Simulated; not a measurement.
**YSi2Pd2: do energies and stresses tell the same story?**

Computed with DFT PBE, scalar-relativistic, plane waves, PAW.

Settings: cutoff 420 eV, Γ-centred mesh 12×12×12 on the computed 5-atom cell, Gaussian smearing of 0.10 eV; no spin polarisation.

Relaxed cell: I4/mmm, a = 4.155 Å, b = 4.155 Å, c = 9.972 Å, α = 90.00°, β = 90.00°, γ = 90.00°, 5 atoms in the primitive cell. Whether it is the stable form of this composition wasn't checked.

Energies at zero smearing and pressures from the stress tensor, at volumes with shape and atoms relaxed:
```csv
V (Å³/atom),E − E(first) (meV/atom),P (GPa)
15.153,0.00,22.11
15.670,-59.71,15.10
16.186,-98.57,9.21
16.703,-120.08,4.27
17.220,-126.90,0.03
17.736,-121.01,-3.58
18.253,-104.30,-6.64
18.942,-68.18,-9.95
```

**Question.** Check P = −dE/dV between neighbouring volumes, and get the bulk modulus from the pressures alone.

**Answer.** With 1 eV/Å³ = 160.2 GPa:
```csv
middle V (Å³/atom),−ΔE/ΔV (GPa),mean P (GPa)
15.412,18.518,18.605
15.928,12.054,12.157
16.445,6.670,6.738
16.961,2.116,2.146
17.478,-1.826,-1.779
17.994,-5.183,-5.111
18.597,-8.402,-8.292
```

The two differ by 0.11 GPa at most. The mean of two end pressures misses the average over a step by about ΔV² P″/12, up to 0.11 GPa here; with that taken off 0.03 GPa remains. The stress is the derivative of the free energy, not of the energy at zero smearing, and with free energies 0.01 GPa remains. Around V = 17.220 Å³/atom, the two neighbours give B = −V ΔP/ΔV = 17.220 × 7.85 / 1.033 = 130.8 GPa, against B0 = 130.0 GPa from the Birch–Murnaghan fit of the energies.

Cost: 9 runs of about 14 core-minutes in all, on Arm Neoverse V2 (shared hosts).